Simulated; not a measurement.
Runs of the program on TeRh. The structure is hexagonal, space group P6_3/mmc (No. 194). Conventional cell: a = 3.990 Å, b = 3.990 Å, c = 5.660 Å, α = 90.00°, β = 90.00°, γ = 120.00°. Around Te (site symmetry -6m2) lie 6 Rh at 2.70 Å. Around Rh (site symmetry -3m) lie 6 Te at 2.70 Å and 2 Rh at 2.83 Å.

| level | U | hubbard projectors | double counting | gap on the mesh (eV) | pressure (GPa) |
| --- | --- | --- | --- | --- | --- |
| LDA+U | Rh d U = 4 eV | ortho-atomic (the default) | fll (the default) | none | (b) |
| LDA+U | Rh d U = 1 eV | ortho-atomic (the default) | fll (the default) | none | -3.6 |
| LDA+U | Rh d U = 5 eV | ortho-atomic (the default) | fll (the default) | none | -4.6 |
| LDA+U | Rh d U = 2 eV | ortho-atomic (the default) | fll (the default) | none | -3.9 |
| LDA | - | - | - | none | (a) |

Alike in all rows: task band structure; potentials or basis built-in PAW; no spin polarisation; cell as given; k mesh 8 × 8 × 5; cutoff (eV) 420; smearing fermi-dirac 0.05 eV.

Problem. Fill in the values left out.

Solution. (a) -3.1; (b) -4.5.

Caveats: spin-orbit coupling is left out, which moves the levels of the heavy elements; the PAW data sets come from PBE, with cores solved anew for the run's functional, which leaves a small shift of forces and pressure; U without spin polarisation on a metal has little footing (some runs); the U is typed as a test and isn't derived for this compound (some runs).

A k mesh can miss the band edges, and the runs leave out spin-orbit coupling on Rh, Te.

A gap of «none» marks a metal or a gap under the smearing width.

Wall times with 4 atoms in the input: LDA+U band structure (4 runs), 8.4 to 12 s each; LDA band structure, 10 s. They ran on 2 threads of Arm Neoverse V2. Launch command: `dft run input.yaml --threads 2 --pin off --max-ram 5632MiB --backend cpu --events-out ev --progress --plain --runs-dir out`. The times give a sense of scale, and aren't a controlled comparison. The hosts were shared with other jobs. The program was a development build.
